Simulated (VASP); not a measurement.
Input of a VASP 6.6.1 run:

POSCAR

```
LiO
1.0
    2.6716060000      0.0000000000      0.0000000000
    0.0000000000      2.6716060000      0.0000000000
    0.0000000000      0.0000000000      2.1318820000
O Li
1 1
Direct
    0.5000000000      0.5000000000      0.5000000000
    0.0000000000      0.0000000000      0.0000000000
```

File INCAR.step1:

```
ALGO     = Fast           # electronic algorithm
EDIFF    = 1E-7           # SCF threshold, eV
ENCUT    = 520            # plane-wave cutoff, eV
GGA      = PE             # functional
ISIF     = 2              # what is computed and relaxed
ISMEAR   = -1             # smearing method
LASPH    = T              # aspherical terms in the spheres
LCHARG   = T              # write CHGCAR
LREAL    = F              # projectors in reciprocal space
LWAVE    = F              # write WAVECAR
NBANDS   = 12             # bands
NELM     = 80             # most SCF steps
PREC     = Accurate       # precision mode
SIGMA    = 0.05           # smearing width, eV
```

The input KPOINTS.step1:

```
k-points
0
Gamma
  10 10 12
```

Contents of INCAR.step2:

```
ALGO     = Fast           # electronic algorithm
EDIFF    = 1E-7           # SCF threshold, eV
ENCUT    = 520            # plane-wave cutoff, eV
GGA      = PE             # functional
ICHARG   = 11             # starting density
ISIF     = 2              # what is computed and relaxed
ISMEAR   = 0              # smearing method
LASPH    = T              # aspherical terms in the spheres
LCHARG   = F              # write CHGCAR
LREAL    = F              # projectors in reciprocal space
LWAVE    = F              # write WAVECAR
NBANDS   = 12             # bands
NELM     = 80             # most SCF steps
PREC     = Accurate       # precision mode
SIGMA    = 0.05           # smearing width, eV
```

KPOINTS.step2

```
path GXMGZRAZ,XR,MA
15
line-mode
reciprocal
 0.0000000000  0.0000000000  0.0000000000  G
 0.0000000000  0.5000000000  0.0000000000  X

 0.0000000000  0.5000000000  0.0000000000  X
 0.5000000000  0.5000000000  0.0000000000  M

 0.5000000000  0.5000000000  0.0000000000  M
 0.0000000000  0.0000000000  0.0000000000  G

 0.0000000000  0.0000000000  0.0000000000  G
 0.0000000000  0.0000000000  0.5000000000  Z

 0.0000000000  0.0000000000  0.5000000000  Z
 0.0000000000  0.5000000000  0.5000000000  R

 0.0000000000  0.5000000000  0.5000000000  R
 0.5000000000  0.5000000000  0.5000000000  A

 0.5000000000  0.5000000000  0.5000000000  A
 0.0000000000  0.0000000000  0.5000000000  Z

 0.0000000000  0.5000000000  0.0000000000  X
 0.0000000000  0.5000000000  0.5000000000  R

 0.5000000000  0.5000000000  0.0000000000  M
 0.5000000000  0.5000000000  0.5000000000  A
```

Potentials or basis: VASP PAW PBE potentials, release 64 (O, Li_sv).

The run is started by

```bash
$ cat potpaw_PBE.64/O/POTCAR potpaw_PBE.64/Li_sv/POTCAR > POTCAR
$ cp INCAR.step1 INCAR
$ cp KPOINTS.step1 KPOINTS
$ mpirun -np 1 vasp_std > vasp.out
$ cp INCAR.step2 INCAR
$ cp KPOINTS.step2 KPOINTS
$ mpirun -np 1 vasp_std > vasp.out
```

Estimate the band gap along the path.

none (metal or under the smearing width).

Levels at the corners of the path, in eV from the Fermi level:
```
point  band 1  band 2  band 3  band 4  band 5  band 6  band 7  band 8  band 9
    Γ  -43.85  -18.36   -1.32   -1.32    1.83    8.53   14.76   18.95   18.95
    X  -43.81  -17.83   -4.62   -0.72    2.05    9.42   14.34   15.87   24.78
    X  -43.81  -17.83   -4.62   -0.72    2.05    9.42   14.34   15.87   24.78
    M  -43.78  -17.04   -4.54   -4.54    2.21   11.40   14.31   14.31   24.04
    M  -43.78  -17.04   -4.54   -4.54    2.21   11.40   14.31   14.31   24.04
    Γ  -43.85  -18.36   -1.32   -1.32    1.83    8.53   14.76   18.95   18.95
    Γ  -43.85  -18.36   -1.32   -1.32    1.83    8.53   14.76   18.95   18.95
    Z  -43.64  -15.97   -5.39    0.24    0.24    8.58   16.62   18.55   18.55
    Z  -43.64  -15.97   -5.39    0.24    0.24    8.58   16.62   18.55   18.55
    R  -43.61  -15.28   -5.06   -2.94    0.55   12.43   12.79   15.32   19.04
    R  -43.61  -15.28   -5.06   -2.94    0.55   12.43   12.79   15.32   19.04
    A  -43.59  -14.72   -4.18   -1.79   -1.79    8.99   10.45   10.45   24.07
    A  -43.59  -14.72   -4.18   -1.79   -1.79    8.99   10.45   10.45   24.07
    Z  -43.64  -15.97   -5.39    0.24    0.24    8.58   16.62   18.55   18.55
    X  -43.81  -17.83   -4.62   -0.72    2.05    9.42   14.34   15.87   24.78
    R  -43.61  -15.28   -5.06   -2.94    0.55   12.43   12.79   15.32   19.04
    M  -43.78  -17.04   -4.54   -4.54    2.21   11.40   14.31   14.31   24.04
    A  -43.59  -14.72   -4.18   -1.79   -1.79    8.99   10.45   10.45   24.07
```

Caveat: the log is that of the step along the path at fixed density, whose energy, stress, charges and moments have no meaning; an odd number of electrons without spin polarisation forces a metal; a magnetic or distorted state may lie lower.

Time and hardware: the PBE band structure behind this (2 atoms in its input) took 17 s on one MPI rank of Intel Xeon 6975P-C (Granite Rapids). The host was shared, so the time is rough.
